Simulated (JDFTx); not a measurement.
The system is SrB6.

```
Sr B
1.0
     4.19000    0.00000    0.00000
     0.00000    4.19000    0.00000
     0.00000    0.00000    4.19000
Sr B
1 6
Direct
  0.00000 0.00000 0.00000
  0.50000 0.79300 0.50000
  0.50000 0.20700 0.50000
  0.79300 0.50000 0.50000
  0.20700 0.50000 0.50000
  0.50000 0.50000 0.79300
  0.50000 0.50000 0.20700
```

```yaml
Program: JDFTx 1.7.0 (patched build)
Task: relaxation of cell and atoms
Functional: LDA
Potentials_or_basis: PseudoDojo-SR-LDA-0.4.1-standard with smoothed tails
Cutoff: 1034 eV
Density_cutoff: 8272 eV
k_mesh: 6 × 6 × 6
Occupations: fermi-dirac, width 0.05 eV
Spin: no spin polarisation
```

At the start: pressure -4.8 GPa; volume 10.51 Å³/atom.

Q: Where does the relaxation end?

A: Over 8 steps the energy falls by 12.6 meV/atom and the volume is 10.10 Å³/atom (-3.9 %); space group Pm-3m (No. 221, to 0.05 Å).

Step by step:
| step | energy change (eV) | largest force (eV/Å) | pressure (GPa) | volume (Å³) |
| --- | --- | --- | --- | --- |
| 1 | 0.0000 | 0.7699 | -4.78 | 73.56 |
| 2 | -0.0356 | 0.3671 | -4.92 | 73.28 |
| 3 | -0.0667 | 0.0159 | -3.79 | 72.45 |
| 4 | -0.0787 | 0.0408 | -2.51 | 71.85 |
| 5 | -0.0879 | 0.0770 | -0.10 | 70.76 |
| 6 | -0.0882 | 0.0010 | 0.08 | 70.64 |
| 7 | -0.0882 | 0.0009 | 0.05 | 70.65 |
| 8 | -0.0882 | 0.0013 | 0.00 | 70.67 |

Final structure:
```
CELL_PARAMETERS angstrom
4.13447 0.00000 0.00000
0.00000 4.13447 0.00000
0.00000 0.00000 4.13447
ATOMIC_POSITIONS crystal
Sr 0.00000 0.00000 0.00000
B 0.50000 0.79723 0.50000
B 0.50000 0.20277 0.50000
B 0.79723 0.50000 0.50000
B 0.20277 0.50000 0.50000
B 0.50000 0.50000 0.79723
B 0.50000 0.50000 0.20277
```

Time and hardware: the LDA cell relaxation behind this (7 atoms in its input) took 5.3 min on 2 threads of Arm Neoverse V2. Launch command: `jdftx -c 2 -i SrB6.in -o SrB6.out`. The host was shared with other jobs.
